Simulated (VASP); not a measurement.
## From VASP inputs to the unnamed code: InGaN₂ (database structure)

INCAR

```
LASPH = .TRUE.
LWAVE = .FALSE.
GGA = PE
NBANDS = 26
NELM = 120
EDIFF = 1E-7
LREAL = .FALSE.
ENCUT = 520
ISMEAR = -1
IBRION = -1
ISIF = 2
NSW = 0
SIGMA = 0.02
LCHARG = .FALSE.
PREC = Accurate
```

KPOINTS

```
KPOINTS created by Atomic Simulation Environment
0
Gamma
12 12 6
0 0 0
```

KPOINTS_OPT

```
special points
6
Reciprocal
0.0000000000 0.0000000000 0.0000000000 1
0.5000000000 0.0000000000 0.0000000000 1
0.3333333333 0.3333333333 0.0000000000 1
0.0000000000 0.0000000000 0.5000000000 1
0.5000000000 0.0000000000 0.5000000000 1
0.3333333333 0.3333333333 0.5000000000 1
```

POSCAR

```
In Ga N
 1.0000000000000000
     3.3593852037825118   -0.0000000000000000   -0.0000000000000000
    -1.6796926018912559    2.9093129275732181    0.0000000000000000
    -0.0000000000000000    0.0000000000000000    5.5048224491707929
 In  Ga  N
   1   1   2
Cartesian
 -0.0000000000000001  0.0000000000000000  5.4917932784513930
  1.6796926018912559  0.9697709758577393  2.7275251002747529
  1.6796926018912559  0.9697709758577393  0.8048093378396995
 -0.0000000000000001  0.0000000000000000  3.3154767806729546
```

VASP ran with the recommended PBE PAW datasets (36 valence electrons in the cell).

**Question.** Write an unnamed-code input for this cell and level of theory.

**Answer.** 

```yaml
crystal:
  lattice:
    - [3.3593852038, 0.0, 0.0]
    - [-1.6796926019, 2.9093129276, 0.0]
    - [0.0, 0.0, 5.5048224492]
  atoms:
    - { symbol: In, position: [0.0, 0.0, 0.9976331352] }
    - { symbol: Ga, position: [0.6666666667, 0.3333333333, 0.495479214] }
    - { symbol: "N", position: [0.6666666667, 0.3333333333, 0.1462007804] }
    - { symbol: "N", position: [0.0, 0.0, 0.6022858705] }
kpoints:
  mp_grid: { grid: [12, 12, 6] }
  band_path:
    path:
      - [0.0, 0.0, 0.0]
      - [0.5, 0.0, 0.0]
      - [0.3333333333, 0.3333333333, 0.0]
      - [0.0, 0.0, 0.5]
      - [0.5, 0.0, 0.5]
      - [0.3333333333, 0.3333333333, 0.5]
    npoints: 1
hamiltonian:
  xc: pbe
scf:
  occupations: { method: fermi_dirac, width: 0.02 }
  n_extra_bands: 5
output:
  forces: true
  stress: true
  eigenvalues: true
```

Other inputs would serve too.

|  | VASP | unnamed code |
| --- | --- | --- |
| gap between bands v and c | 0.34 eV | 0.35 eV |
| least direct gap | 0.34 eV | 0.35 eV |
| pressure | 5.0 GPa | 4.8 GPa |
| largest force | 0.09 eV/Å | 0.11 eV/Å |

Each program uses its own PAW datasets. VASP's cell holds 36 valence electrons and the unnamed code's 36. The unnamed code's stress includes a Pulay correction; VASP's doesn't.

The PBE single point behind this (4 atoms in its input) took 3 min on one MPI rank of Intel Xeon Platinum 8488C. Launch command: `mpirun -np 1 vasp_std`. The host was shared, so the time is rough.
